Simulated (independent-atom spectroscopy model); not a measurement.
# SrSi₆N₈: X-ray fluorescence

Material: SrSi₆N₈, density 3.502 g/cm³ (from a cell in the Crystallography Open Database). Simulated primary fluorescence of a thick homogeneous sample (Sherman equation, xraylib cascade cross sections); no secondary enhancement or detector response. Only a fixed set of main lines is modelled (Kα, Kβ; from Sc Lℓ, Lη, Lα, Lβ1-4,6,15, Lγ1-3; from Gd Mα and Mβ, which are rough), and Siegbahn partners within 80 eV are merged at their weighted mean. Lines under 1 keV or 0.3 % are left out.

Conditions: 22.163 keV photons, incidence 60°, take-off 40° from the surface.

```
energy (keV)  assignment  relative intensity  depth (μm)
      14.142    Sr Kα1,2               100.0          84
      15.832    Sr Kβ1,3                18.6          99
      16.085      Sr Kβ2                 2.4         100
```

The depth is the 1/e sampling depth of each line in this geometry.

No peak is listed for Si, N: its lines are not excited, lie outside the range or fall under the cut.
